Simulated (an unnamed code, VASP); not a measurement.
Fe in VASP and in the unnamed code

File INCAR:

```
PREC     = Accurate       # precision mode
ENCUT    = 520            # plane-wave cutoff, eV
EDIFF    = 1E-8           # SCF threshold, eV
ISMEAR   = -1             # smearing method
SIGMA    = 0.08           # smearing width, eV
LREAL    = F              # projectors in reciprocal space
LASPH    = T              # aspherical terms in the spheres
NELM     = 80             # most SCF steps
ALGO     = Normal         # electronic algorithm
ISIF     = 2              # what is computed and relaxed
LWAVE    = F              # write WAVECAR
LCHARG   = F              # write CHGCAR
GGA      = PE             # functional
LEFG     = T            
NBANDS   = 15             # bands
```

File KPOINTS:

```
regular mesh
0
Gamma
  17 17 10
```

File POSCAR:

```
Fe
1.0
    2.4012595311      0.0000000000      0.0000000000
   -1.2006297656      2.0795517550      0.0000000000
    0.0000000000      0.0000000000      3.7900100715
Fe
2
Direct
    0.3333333333      0.6666666667      0.2500000000
    0.6666666667      0.3333333333      0.7500000000
```

Input for the unnamed code:

```yaml
crystal:
  lattice:
    - [2.4012595311, 0.0, 0.0]
    - [-1.2006297656, 2.079551755, 0.0]
    - [0.0, 0.0, 3.7900100715]
  atoms:
    - { symbol: Fe, position: [0.3333333333, 0.6666666667, 0.25] }
    - { symbol: Fe, position: [0.6666666667, 0.3333333333, 0.75] }
kpoints:
  mp_grid: { grid: [17, 17, 10] }
scf:
  occupations: { method: fermi_dirac, width: 0.08 }
hamiltonian:
  xc: pbe
  pseudopotentials: { kind: paw }
output:
  forces: true
  stress: true
  eigenvalues: true
  efg: { contact_densities: true }
```

Change from the starting cell: volume scaled by 0.96, PAW files.

Alike in both runs: task electric field gradients; functional PBE; k mesh 17 × 17 × 10; occupations fermi-dirac, width 0.08 eV; no spin polarisation.

|  | VASP | unnamed code |
| --- | --- | --- |
| version | VASP 6.6.1 | unnamed code |
| potentials or method | VASP PAW PBE potentials, release 64 (Fe) | PAW with the unnamed code's default frozen-core files, scalar-relativistic |
| plane-wave cutoff (eV) | 520 | 420 |
| valence electrons in the cell | 16 | 32 |

|  | VASP | unnamed code | unnamed code less VASP |
| --- | --- | --- | --- |
| pressure (GPa) | 25.1 | 26.1 | +1.00 |
| largest component of the traceless stress (GPa) | 1.20 | 1.39 | +0.187 |
| Vzz of the field gradient on the site that differs most (V/Å²) | -8.4 | -4.1 | +4.30 |

The two sets of potentials don't hold the same shells in valence.

Caveats: so large a pressure means that the cell lies far from this level's equilibrium, or that cutoff or potentials fall short (VASP); the run has no spin polarisation. Spin polarisation is off, so any magnetic state and its effect on volume and gap are missing.

Cost of the runs:

- unnamed code: 6.9 s of wall time on 1 thread of an Arm Neoverse V1, started by `dft run input.yaml --threads 1 --pin off --max-ram 3072MiB --backend cpu --events-out ev --progress --plain --runs-dir out`.

Each run was timed once on a host shared with other jobs, which can slow it. A time includes anything else that the run computed. The unnamed code was a development build.
